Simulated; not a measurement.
Computed with an electronic-structure code, DFT PBE, scalar-relativistic, plane waves, PAW. Settings: cutoff 420 eV, Γ-centred meshes spaced at most about 0.3 Å⁻¹, and about 0.25 Å⁻¹ or finer for metals (2π included), Gaussian smearing. No spin polarisation.

These are static total energies at zero pressure.

Question: Order these relaxed structures of Zr3AlN by energy, lowest first, with the energy over the lowest of them.
A.

```cif
data_structure
_symmetry_space_group_name_H-M 'Pm-3m'
_symmetry_Int_Tables_number 221
_cell_length_a 4.4632
_cell_length_b 4.4632
_cell_length_c 4.4632
_cell_angle_alpha 90.000
_cell_angle_beta 90.000
_cell_angle_gamma 90.000
_cell_volume 88.91
loop_
_atom_site_label
_atom_site_type_symbol
_atom_site_symmetry_multiplicity
_atom_site_Wyckoff_symbol
_atom_site_fract_x
_atom_site_fract_y
_atom_site_fract_z
_atom_site_occupancy
Zr1 Zr 3 d 0.00000 0.50000 0.00000 1
Al1 Al 1 b 0.50000 0.50000 0.50000 1
N1 N 1 a 0.00000 0.00000 0.00000 1
```

B.

```cif
data_structure
_symmetry_space_group_name_H-M 'Cmcm'
_symmetry_Int_Tables_number 63
_cell_length_a 3.3721
_cell_length_b 11.5621
_cell_length_c 9.0100
_cell_angle_alpha 90.000
_cell_angle_beta 90.000
_cell_angle_gamma 90.000
_cell_volume 351.29
loop_
_atom_site_label
_atom_site_type_symbol
_atom_site_symmetry_multiplicity
_atom_site_Wyckoff_symbol
_atom_site_fract_x
_atom_site_fract_y
_atom_site_fract_z
_atom_site_occupancy
Zr1 Zr 4 c 0.00000 0.04457 0.75000 1
Zr2 Zr 8 f 0.00000 0.37345 0.54230 1
Al1 Al 4 c 0.00000 0.25269 0.25000 1
N1 N 4 a 0.00000 0.00000 0.50000 1
```

Answer: B (0 meV/atom), A (112 meV/atom). Forms: B Cmcm; A antiperovskite type, Pm-3m. Counting Al or Zr atoms around N (for each partner element, those within 1.25 times its shortest distance or 1.15 times the sum of covalent radii, where it is the nearest in units of that sum or under 1.3): B has N 6; A has N 6. Origin: A, invented; B, reached from a Materials Project cell. Shaken at random and relaxed again, B came back.

Cells without such a test can be saddle points. Some candidate types were left out of the draw beforehand, so a known form may be missing.
